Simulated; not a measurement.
Crystal: GeSe.

```
CELL_PARAMETERS angstrom
10.79000 0.00000 0.00000
0.00000 3.82000 0.00000
0.00000 0.00000 4.38000
ATOMIC_POSITIONS crystal
Se 0.14800 0.25000 0.50300
Se 0.64800 0.25000 0.99700
Se 0.35200 0.75000 0.00300
Se 0.85200 0.75000 0.49700
Ge 0.87900 0.25000 0.10600
Ge 0.37900 0.25000 0.39400
Ge 0.62100 0.75000 0.60600
Ge 0.12100 0.75000 0.89400
```

Base run:

```yaml
Program: an electronic-structure code
Functional: PBE
Potentials_or_basis: built-in PAW
Cutoff: 600 eV
Density_cutoff: 2400 eV
k_mesh: 3 × 7 × 6
Occupations: fermi-dirac, width 0.05 eV
Spin: no spin polarisation
```

Its results: band gap on the k mesh 0.64 eV, indirect (least direct gap 0.74 eV); pressure 3.2 GPa; largest force 0.252 eV/Å.

**Question.** The run is repeated on the same cell with these changes: functional from PBE to rPW86-PBE; cutoff from 600 eV to 420 eV (not typed: the program's choice for these potentials). What comes out?

**Answer.** Band gap on the k mesh 0.69 eV, indirect (least direct gap 0.79 eV); pressure 7.4 GPa; largest force 0.358 eV/Å.

Caveats: odd divisions of the mesh miss points on the zone boundary, where band edges often lie, so the gap on the mesh can be too wide (some runs); the PAW data sets come from PBE, with cores solved anew for the run's functional, which leaves a small shift of forces and pressure (some runs).

Wall time of the runs with 8 atoms in the input: PBE single point, 28 s; rPW86-PBE band structure, 44 s. They ran on 2 threads of Arm Neoverse V2. Launch command: `dft run input.yaml --threads 2 --pin off --max-ram 5120MiB --backend cpu --events-out ev --progress --plain --runs-dir out`. This isn't a like-for-like benchmark. The hosts were shared, so the times are rough. The program was a development build.
